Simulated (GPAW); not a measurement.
# TaRu (Pm-3m) in GPAW: relaxation of cell and atoms with TPSS

Aim: the relaxation of cell and atoms of TaRu with TPSS.

All numbers are computed with GPAW 26.7.0; they aren't measurements. Logs are shortened: lines on timing, memory, paths and dates and some standing lists are left out, and cuts for length are marked. The log counts tension as positive stress, the text compression.

**1. The structure**

The structure is cubic, space group Pm-3m (No. 221). Conventional cell: a = 3.187 Å, b = 3.187 Å, c = 3.187 Å, α = 90.00°, β = 90.00°, γ = 90.00°. Around Ta (site symmetry m-3m) lie 8 Ru at 2.76 Å. Ru (site symmetry m-3m) has 8 Ta at 2.76 Å as nearest neighbours.

**2. Relaxation of cell and atoms, TPSS**

The input, run.py:

```python
from ase.filters import FrechetCellFilter
from ase.io import read, write
from ase.optimize import BFGS
from gpaw import GPAW, PW

atoms = read('TaRu.xyz')

calc = GPAW(mode=PW(600),
            xc='MGGA_X_TPSS+MGGA_C_TPSS',
            kpts={'size': (7, 7, 7), 'gamma': True},
            occupations={'name': 'fermi-dirac', 'width': 0.05},
            nbands=28,
            convergence={'density': 1e-05, 'energy': 1e-05},
            eigensolver='davidson',
            maxiter=150,
            txt='gpaw.txt')
atoms.calc = calc
opt = BFGS(FrechetCellFilter(atoms), trajectory='relax.traj', logfile='-')
done = opt.run(fmax=0.02, steps=60)
calc.write('gs.gpw')
write('result.traj', atoms)
print('Converged:', done)
print('Cell:', atoms.cell.cellpar().round(4))
print('Volume:', round(atoms.get_volume(), 4))
print(atoms.get_scaled_positions().round(5))
```

The input, TaRu.xyz:

```xyz
2
Lattice="3.1870000000 0.0000000000 0.0000000000 0.0000000000 3.1870000000 0.0000000000 0.0000000000 0.0000000000 3.1870000000" Properties=species:S:1:pos:R:3 pbc="T T T"
Ta     1.5935000000      1.5935000000      1.5935000000
Ru     0.0000000000      0.0000000000      0.0000000000
```

Potentials or basis: GPAW PAW data sets (gpaw-data 1.2.1), pw.

Started as:

```console
OMP_NUM_THREADS=1 python run.py
```

gpaw.txt:

```text
__  _  _
 | _ |_)|_||  |
 |__||  | ||/\| - 26.7.0

Input parameters:
  mode=PW(ecut=600.0),
  convergence={'density': 1e-05, 'energy': 1e-05},
  eigensolver=Davidson(niter=2),
  kpts=MonkhorstPack(size=(7, 7, 7), gamma=True),
  maxiter=150,
  nbands=28,
  occupations=Occupations(name='fermi-dirac', width=0.05),
  xc=XC(name='MGGA_X_TPSS+MGGA_C_TPSS')

Diagonalizing LCAO Hamiltonian
Converting LCAO to pw mode
   .-------.
  /|       |
 * |       |
 | |  Ta   |
 | .-------.
 |/       /
 Ru------*

Atoms  # Å, Bohr magnetons
|   | symbol |        x |        y |        z |    initial magnetic moments |
|---|--------|----------|----------|----------|-----------------------------|
| 0 |     Ta | 1.593500 | 1.593500 | 1.593500 | ( 0.0000,  0.0000,  0.0000) |
| 1 |     Ru | 0.000000 | 0.000000 | 0.000000 | ( 0.0000,  0.0000,  0.0000) |

Unit cell  # Å
| periodic |        x |        y |        z |  lengths |    angles |
|----------|----------|----------|----------|----------|-----------|
|      yes | 3.187000 | 0.000000 | 0.000000 | 3.187000 | 90.000000 |
|      yes | 0.000000 | 3.187000 | 0.000000 | 3.187000 | 90.000000 |
|      yes | 0.000000 | 0.000000 | 3.187000 | 3.187000 | 90.000000 |

Number of symmetries: 48
Symmetry operations  # r_c * U_cc + t_c -> r_c
|    | kind |            matrix            |
|----|------|------------------------------|
|  0 |  E   |  1, 0, 0,  0, 1, 0,  0, 0, 1 |
|  1 |  σ   |  1, 0, 0,  0, 1, 0,  0, 0,-1 |
|  2 |  σ   |  1, 0, 0,  0, 0, 1,  0, 1, 0 |
|  3 |  C4  |  1, 0, 0,  0, 0, 1,  0,-1, 0 |
|  4 |  C4  |  1, 0, 0,  0, 0,-1,  0, 1, 0 |
|  5 |  σ   |  1, 0, 0,  0, 0,-1,  0,-1, 0 |
|  6 |  σ   |  1, 0, 0,  0,-1, 0,  0, 0, 1 |
|  7 |  C2  |  1, 0, 0,  0,-1, 0,  0, 0,-1 |
|  8 |  σ   |  0, 1, 0,  1, 0, 0,  0, 0, 1 |
|  9 |  C2  |  0, 1, 0,  1, 0, 0,  0, 0,-1 |
| 10 |  C3  |  0, 1, 0,  0, 0, 1,  1, 0, 0 |
| 11 |  S6  |  0, 1, 0,  0, 0, 1, -1, 0, 0 |
| 12 |  S6  |  0, 1, 0,  0, 0,-1,  1, 0, 0 |
| 13 |  C3  |  0, 1, 0,  0, 0,-1, -1, 0, 0 |
[... 161 lines left out ...]
convergence criteria:
[... 6 lines left out ...]
|iter     | |      energy | eigst |  dens |
|---------|-|-------------|-------|-------|
|iter:   1| |  731.409610 | +4.38 |       |
|iter:   2| |  -20.945229 | +1.91 | -0.26 |
|iter:   3| |  -22.711600 | +0.11 | -0.85 |
|iter:   4| |  -20.146120 | -1.44 | -0.91 |
|iter:   5| |  -20.080220 | -1.93 | -1.21 |
|iter:   6| |  -20.304524 | -1.95 | -1.16 |
|iter:   7| |  -19.394545 | -1.95 | -1.18 |
|iter:   8| |  -19.286847 | -2.16 | -1.49 |
|iter:   9| |  -19.278224 | -3.87 | -1.90 |
|iter:  10| |  -19.286697 | -3.82 | -2.15 |
|iter:  11| |  -19.277770 | -4.68 | -2.05 |
|iter:  12| |  -19.273197 | -4.09 | -2.34 |
|iter:  13| |  -19.273313 | -5.55 | -3.13 |
|iter:  14| |  -19.273253c| -6.16 | -3.13 |
|iter:  15| |  -19.273254c| -7.65c| -4.35 |
|iter:  16| |  -19.273255c| -8.31c| -4.71 |
|iter:  17| |  -19.273254c|-10.21c| -5.23c|

Converged in 17 steps
Energy contributions relative to reference atoms: (reference = -547417.566384)

Energy contributions:
  Kinetic:          -7.474025
  Coulomb:           1.251992
  Zero:             -0.167587
  External:          0.000000
  Xc:              -12.874031
  Entropy:          -0.019206
  Spinorbit:         0.000000
  ----------------------------
  Free energy:     -19.282857
  Extrapolated:    -19.273254
[... 23 lines left out ...]
|         20 |        21.023 |     0.000 |
|         21 |        21.023 |     0.000 |
|        ... |               |           |
|         27 |        32.500 |     0.000 |

No gap
No difference between direct/indirect transitions

Stress tensor  # eV/Ang^3
|        x |        y |        z |
|----------|----------|----------|
| 0.050458 | 0.000000 | 0.000000 |
| 0.000000 | 0.050458 | 0.000000 |
| 0.000000 | 0.000000 | 0.050458 |

Forces  # eV/Ang
|        x |       y |       z |
|----------|---------|---------|
|  0.00000 | 0.00000 | 0.00000 |  # Ta   0
| -0.00000 | 0.00000 | 0.00000 |  # Ru   1

Interpolating wave functions to new cell
   .-------.
  /|       |
 * |       |
 | |  Ta   |
 | .-------.
 |/       /
 Ru------*

Atoms  # Å, Bohr magnetons
|   | symbol |         x |        y |        z |    initial magnetic moments |
|---|--------|-----------|----------|----------|-----------------------------|
| 0 |     Ta |  1.584232 | 1.584232 | 1.584232 | ( 0.0000,  0.0000,  0.0000) |
| 1 |     Ru | -0.000000 | 0.000000 | 0.000000 | ( 0.0000,  0.0000,  0.0000) |

Unit cell  # Å
| periodic |        x |        y |        z |  lengths |    angles |
|----------|----------|----------|----------|----------|-----------|
|      yes | 3.168463 | 0.000000 | 0.000000 | 3.168463 | 90.000000 |
|      yes | 0.000000 | 3.168463 | 0.000000 | 3.168463 | 90.000000 |
|      yes | 0.000000 | 0.000000 | 3.168463 | 3.168463 | 90.000000 |

Number of symmetries: 48
Symmetry operations  # r_c * U_cc + t_c -> r_c
|    | kind |            matrix            |
|----|------|------------------------------|
|  0 |  E   |  1, 0, 0,  0, 1, 0,  0, 0, 1 |
|  1 |  σ   |  1, 0, 0,  0, 1, 0,  0, 0,-1 |
|  2 |  σ   |  1, 0, 0,  0, 0, 1,  0, 1, 0 |
|  3 |  C4  |  1, 0, 0,  0, 0, 1,  0,-1, 0 |
|  4 |  C4  |  1, 0, 0,  0, 0,-1,  0, 1, 0 |
|  5 |  σ   |  1, 0, 0,  0, 0,-1,  0,-1, 0 |
|  6 |  σ   |  1, 0, 0,  0,-1, 0,  0, 0, 1 |
|  7 |  C2  |  1, 0, 0,  0,-1, 0,  0, 0,-1 |
|  8 |  σ   |  0, 1, 0,  1, 0, 0,  0, 0, 1 |
|  9 |  C2  |  0, 1, 0,  1, 0, 0,  0, 0,-1 |
| 10 |  C3  |  0, 1, 0,  0, 0, 1,  1, 0, 0 |
| 11 |  S6  |  0, 1, 0,  0, 0, 1, -1, 0, 0 |
| 12 |  S6  |  0, 1, 0,  0, 0,-1,  1, 0, 0 |
| 13 |  C3  |  0, 1, 0,  0, 0,-1, -1, 0, 0 |
[... 161 lines left out ...]
convergence criteria:
[... 6 lines left out ...]
|iter     | |      energy | eigst |  dens |
|---------|-|-------------|-------|-------|
|iter:   1| | 4549.313836 |       |       |
|iter:   2| |  -19.657229 | +0.94 | -0.97 |
|iter:   3| |  -19.319431 | -0.98 | -1.84 |
|iter:   4| |  -19.294277 | -2.75 | -1.84 |
|iter:   5| |  -19.293500 | -4.38 | -2.28 |
|iter:   6| |  -19.294152 | -4.71 | -2.46 |
|iter:   7| |  -19.294446 | -4.55 | -2.59 |
|iter:   8| |  -19.294492 | -6.38 | -2.88 |
|iter:   9| |  -19.294339c| -5.55 | -2.92 |
|iter:  10| |  -19.294366c| -7.05 | -3.25 |
|iter:  11| |  -19.294335c| -7.86c| -3.15 |
|iter:  12| |  -19.294196c| -5.93 | -3.19 |
|iter:  13| |  -19.294153c| -6.35 | -3.60 |
|iter:  14| |  -19.294153c| -8.20c| -4.71 |
|iter:  15| |  -19.294154c| -9.21c| -4.86 |
|iter:  16| |  -19.294154c|-10.82c| -5.99c|

Converged in 16 steps
Energy contributions relative to reference atoms: (reference = -547417.566384)

Energy contributions:
  Kinetic:          -3.709298
  Coulomb:          -1.877848
  Zero:             -0.170624
  External:          0.000000
  Xc:              -13.526999
  Entropy:          -0.018769
  Spinorbit:         0.000000
  ----------------------------
  Free energy:     -19.303539
  Extrapolated:    -19.294154
[... 23 lines left out ...]
|         20 |        21.441 |     0.000 |
|         21 |        21.441 |     0.000 |
|        ... |               |           |
|         27 |        33.072 |     0.000 |

No gap
No difference between direct/indirect transitions

Stress tensor  # eV/Ang^3
|         x |         y |        z |
|-----------|-----------|----------|
|  0.024084 | -0.000000 | 0.000000 |
| -0.000000 |  0.024084 | 0.000000 |
|  0.000000 |  0.000000 | 0.024084 |

Forces  # eV/Ang
|       x |       y |       z |
|---------|---------|---------|
| 0.00000 | 0.00000 | 0.00000 |  # Ta   0
| 0.00000 | 0.00000 | 0.00000 |  # Ru   1

Interpolating wave functions to new cell

            Ta

       Ru

Atoms  # Å, Bohr magnetons
|   | symbol |         x |         y |        z |    initial magnetic moments |
|---|--------|-----------|-----------|----------|-----------------------------|
| 0 |     Ta |  1.576090 |  1.576090 | 1.576090 | ( 0.0000,  0.0000,  0.0000) |
| 1 |     Ru | -0.000000 | -0.000000 | 0.000000 | ( 0.0000,  0.0000,  0.0000) |

Unit cell  # Å
| periodic |         x |         y |         z |  lengths |    angles |
|----------|-----------|-----------|-----------|----------|-----------|
|      yes |  3.152179 |  0.000000 | -0.000000 | 3.152179 | 90.000000 |
|      yes |  0.000000 |  3.152179 |  0.000000 | 3.152179 | 90.000000 |
|      yes | -0.000000 | -0.000000 |  3.152179 | 3.152179 | 90.000000 |

Number of symmetries: 48
Symmetry operations  # r_c * U_cc + t_c -> r_c
|    | kind |            matrix            |
|----|------|------------------------------|
|  0 |  E   |  1, 0, 0,  0, 1, 0,  0, 0, 1 |
|  1 |  σ   |  1, 0, 0,  0, 1, 0,  0, 0,-1 |
|  2 |  σ   |  1, 0, 0,  0, 0, 1,  0, 1, 0 |
|  3 |  C4  |  1, 0, 0,  0, 0, 1,  0,-1, 0 |
|  4 |  C4  |  1, 0, 0,  0, 0,-1,  0, 1, 0 |
|  5 |  σ   |  1, 0, 0,  0, 0,-1,  0,-1, 0 |
|  6 |  σ   |  1, 0, 0,  0,-1, 0,  0, 0, 1 |
|  7 |  C2  |  1, 0, 0,  0,-1, 0,  0, 0,-1 |
|  8 |  σ   |  0, 1, 0,  1, 0, 0,  0, 0, 1 |
|  9 |  C2  |  0, 1, 0,  1, 0, 0,  0, 0,-1 |
| 10 |  C3  |  0, 1, 0,  0, 0, 1,  1, 0, 0 |
| 11 |  S6  |  0, 1, 0,  0, 0, 1, -1, 0, 0 |
| 12 |  S6  |  0, 1, 0,  0, 0,-1,  1, 0, 0 |
| 13 |  C3  |  0, 1, 0,  0, 0,-1, -1, 0, 0 |
[... 161 lines left out ...]
convergence criteria:
[... 6 lines left out ...]
|iter     | |      energy | eigst |  dens |
|---------|-|-------------|-------|-------|
|iter:   1| | 8949.393802 |       |       |
|iter:   2| |  -19.271115 | +0.99 | -0.97 |
|iter:   3| |  -19.342611 | -0.75 | -1.61 |
|iter:   4| |  -19.298027 | -2.60 | -1.76 |
|iter:   5| |  -19.297489 | -4.11 | -2.47 |
|iter:   6| |  -19.298253 | -5.38 | -2.66 |
|iter:   7| |  -19.299260 | -5.08 | -2.79 |
|iter:   8| |  -19.299796 | -5.27 | -3.14 |
|iter:   9| |  -19.299795 | -7.25 | -2.94 |
|iter:  10| |  -19.299757c| -6.46 | -2.97 |
|iter:  11| |  -19.299724c| -7.23 | -3.08 |
|iter:  12| |  -19.299620c| -5.65 | -3.14 |
|iter:  13| |  -19.299595c| -6.26 | -3.26 |
|iter:  14| |  -19.299602c| -7.17 | -3.94 |
|iter:  15| |  -19.299607c| -7.70c| -4.13 |
|iter:  16| |  -19.299607c| -9.39c| -5.50c|

Converged in 16 steps
Energy contributions relative to reference atoms: (reference = -547417.566384)

Energy contributions:
  Kinetic:          -0.254099
  Coulomb:          -4.745151
  Zero:             -0.173671
  External:          0.000000
  Xc:              -14.117457
  Entropy:          -0.018459
  Spinorbit:         0.000000
  ----------------------------
  Free energy:     -19.308836
  Extrapolated:    -19.299607
[... 23 lines left out ...]
|         20 |        21.815 |     0.000 |
|         21 |        21.815 |     0.000 |
|        ... |               |           |
|         27 |        33.584 |     0.000 |

No gap
No difference between direct/indirect transitions

Stress tensor  # eV/Ang^3
|         x |         y |         z |
|-----------|-----------|-----------|
| -0.000956 |  0.000000 |  0.000000 |
|  0.000000 | -0.000956 |  0.000000 |
|  0.000000 |  0.000000 | -0.000956 |

Forces  # eV/Ang
|        x |        y |        z |
|----------|----------|----------|
| -0.00000 | -0.00000 | -0.00000 |  # Ta   0
| -0.00000 | -0.00000 | -0.00000 |  # Ru   1

# Writing to gs.gpw (mode='')
```

It took 2.2 min on 1 thread of Arm Neoverse V1, shared host; peak memory 0.75 GiB.

What came out:

```yaml
Free_energy: -19.3088 eV
Relaxed_volume: 15.66 Å³/atom
Relaxed_cell: a = 3.152 Å, b = 3.152 Å, c = 3.152 Å, α = 90.00°, β = 90.00°, γ = 90.00°
Space_group_after_relaxing_to_0.05_Å: Pm-3m (No. 221)
Energy_gained_by_relaxing: 13.2 meV/atom
Ionic_steps: 3
Pressure_after_relaxing: 0.2 GPa
Band_gap_on_the_k_mesh: none (metal or under the smearing width)
```

The path:
```csv
step,energy change (eV),largest force (eV/Å),pressure (GPa),volume (Å³)
1,0.0000,0.0000,-8.08,32.37
2,-0.0209,0.0000,-3.86,31.81
3,-0.0264,0.0000,0.15,31.32
```

Final structure:
```
Ta Ru
1.0
     3.15218    0.00000    0.00000
     0.00000    3.15218    0.00000
     0.00000    0.00000    3.15218
Ta Ru
1 1
Direct
  0.50000 0.50000 0.50000
  0.00000 0.00000 0.00000
```

Levels at points of the mesh, in eV from the Fermi level:
| k point | band 10 | band 11 | band 12 | band 13 | band 14 | band 15 | band 16 | band 17 | band 18 | band 19 |
| --- | --- | --- | --- | --- | --- | --- | --- | --- | --- | --- |
| (0.00, 0.00, 0.00) | -6.10 | -6.10 | -2.47 | -2.47 | -2.47 | 0.98 | 0.98 | 4.14 | 4.14 | 4.14 |

Caveat: the real-space grid changes only in steps as the cell moves; the PAW data sets were made with another functional, which shifts forces and pressure a little.
